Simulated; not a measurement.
Bulk crystal (YAlSi) after relaxation:

```xyz
6
Lattice="1.9927 -5.1693 0.0000 1.9927 5.1693 0.0000 0.0000 0.0000 5.7085" Properties=species:S:1:pos:R:3 pbc="T T T"
Y     1.9927   -2.0122    4.2814
Y     1.9927    2.0122    1.4271
Al    0.0000    0.0000    2.8542
Al    0.0000    0.0000    0.0000
Si    1.9927    1.0198    4.2814
Si    1.9927   -1.0198    1.4271
```

Miller indices refer to the conventional cell of Cmcm (No. 63), a = 3.985 Å, b = 10.339 Å, c = 5.708 Å, α = 90.00°, β = 90.00°, γ = 90.00°.

Consider the (001) slab of 7 planes, 8.6 Å thick with 15 Å of vacuum as cut; outer planes YSi (top) and YSi (bottom), all atoms relaxed.

Level of theory: DFT r2SCAN, scalar-relativistic, plane waves, PAW. Settings: cutoff 500 eV, Γ-centred mesh 9×7×1 on the computed 11-atom cell, Gaussian smearing of 0.10 eV; no spin polarisation. A dipole correction removes the field between periodic images along c.

The slab isn't stoichiometric (Y4Al3Si4), so its surface energy depends on the chemical potentials and isn't given.

(1) Predict the work function.

(2) The top two planes lie 1.427 Å apart in the bulk. How does relaxation change this?

Results:

(1) 3.62 eV.

(2) The spacing becomes 1.357 Å (-4.9 %), and the top plane rumples by 0.067 Å.

Timing: 6 of the runs behind this took 3 s to 8.5 min of wall time each (median 78 s), on one thread of AMD EPYC 7R43 (Zen 3), where recorded. Of these: r2SCAN single point (2 runs, 6 to 11 atoms), 35 s to 2 min each; r2SCAN relaxation (11 atoms), 8.5 min. This isn't a like-for-like benchmark. Some hosts were shared, so the times are rough. The program was a development build.
